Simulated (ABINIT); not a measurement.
The system is TaP.

```
Ta P
1.0
    -1.66250    1.66250    5.70070
     1.66250   -1.66250    5.70070
     1.66250    1.66250   -5.70070
Ta P
2 2
Direct
  0.74958 0.74958 0.00000
  0.49958 0.99958 0.50000
  0.16642 0.16642 0.00000
  0.91642 0.41642 0.50000
```

The cell is a database's computed one.

Program: ABINIT 10.8.3 (patched build). Alike in all runs: task single point; no spin polarisation; cell as given; smearing fermi-dirac 0.05 eV.

Question: Order these runs on this cell by their pressure, lowest first.
A. level LDA; potentials or basis JTH PAW LDA v2.0; k mesh 7 × 7 × 7; cutoff (eV) 544; fine-grid cutoff 1088.46 eV; mesh quality coarse
B. level PBEsol; potentials or basis JTH PAW PBE v2.0; k mesh 9 × 9 × 9; cutoff (eV) 544; fine-grid cutoff 1088.46 eV; mesh quality not flagged
C. level r2SCAN; potentials or basis JTH PAW PBE v2.0; k mesh 4 × 4 × 4; cutoff (eV) 653; fine-grid cutoff 1251.72 eV; mesh quality coarse

Answer: A (-8.1 GPa), B (-4.0 GPa), C (0.6 GPa).

Caveats: some runs use coarse meshes; the PAW data sets were made with another functional, which shifts forces and pressure a little (some runs).

Runs at the PBE level aren't shown here.

Wall times with 4 atoms in the input: LDA single point, 87 s; r2SCAN single point, 2.5 min; PBEsol single point, 2.9 min. They ran on one thread of Intel Xeon Platinum 8581C (Emerald Rapids). Launch command: `abinit run.abi > log 2>&1`. The times give a sense of scale, and aren't a controlled comparison. The hosts were shared, so the times are rough.
